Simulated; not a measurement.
# YbB6: the effect of fixed moment

The system is YbB6.

```
CELL_PARAMETERS angstrom
4.14440 0.00000 0.00000
0.00000 4.14440 0.00000
0.00000 0.00000 4.14440
ATOMIC_POSITIONS crystal
Yb 0.00000 0.00000 0.00000
B 0.50000 0.50000 0.79300
B 0.50000 0.50000 0.20700
B 0.50000 0.79300 0.50000
B 0.79300 0.50000 0.50000
B 0.50000 0.20700 0.50000
B 0.20700 0.50000 0.50000
```

Alike in all runs:

* Program: an electronic-structure code
* Task: single point
* Functional: PBE
* Potentials or basis: built-in PAW
* Cutoff: 420 eV (not typed: the program's choice for these potentials)
* k mesh: 6 × 6 × 6
* Occupations: fermi-dirac, width 0.05 eV

```csv
fixed moment,spin,starting moments,energy over the lowest run (meV/atom),pressure (GPa),largest force (eV/Å)
0,"collinear spin, program default start",-,0.0,0.0,1.63
0.2,"collinear spin, ferromagnetic start","[0.2, 0.0, 0.0, 0.0, 0.0, 0.0, 0.0] μB",2.3,-0.1,1.65
0.5,"collinear spin, ferromagnetic start","[0.5, 0.0, 0.0, 0.0, 0.0, 0.0, 0.0] μB",21.7,-0.3,1.73
0.8,"collinear spin, ferromagnetic start","[0.8, 0.0, 0.0, 0.0, 0.0, 0.0, 0.0] μB",?,?,?
1,"collinear spin, ferromagnetic start","[1.0, 0.0, 0.0, 0.0, 0.0, 0.0, 0.0] μB",92.3,-0.6,1.95
1.2,"collinear spin, ferromagnetic start","[1.2, 0.0, 0.0, 0.0, 0.0, 0.0, 0.0] μB",129.8,-0.6,2.09
1.5,"collinear spin, ferromagnetic start","[1.5, 0.0, 0.0, 0.0, 0.0, 0.0, 0.0] μB",198.5,-0.4,2.30
2,"collinear spin, ferromagnetic start","[2.0, 0.0, 0.0, 0.0, 0.0, 0.0, 0.0] μB",328.3,0.2,2.45
```

**Question.** What does the run with fixed moment 0.8 give?

**Answer.** Energy over the lowest run 60.0 meV/atom; pressure -0.6 GPa; largest force 1.85 eV/Å.

Worked out: A parabola through the other rows of the energy over the lowest run, of slope 139 meV/atom per unit of fixed moment there, gives 61.8 meV/atom, against the run's 60.0. A parabola through the other rows of the pressure, of slope -0.242 GPa per unit of fixed moment there, gives -0.6 GPa, against the run's -0.6. A parabola through the other rows of the largest force, of slope 0.425 eV/Å per unit of fixed moment there, gives 1.90 eV/Å, against the run's 1.85.

Caveats: the total moment is fixed, so each spin has its own Fermi level; forces of over 1 eV/Å show positions far from the minimum, so gaps and moduli don't describe the material at rest; the thresholds are loose for stress.

Timing: 8 timed runs behind this (PBE single point; inputs of 7 atoms) took 1.5 to 4.1 s of wall time each (median 3.7 s), on 4 threads of Arm Neoverse V1. Launch command: `dft run input.yaml --threads 4 --pin off --max-ram 11264MiB --backend cpu --events-out ev --progress --plain --runs-dir out`. The hosts were shared, so the times are rough. The program was a development build.
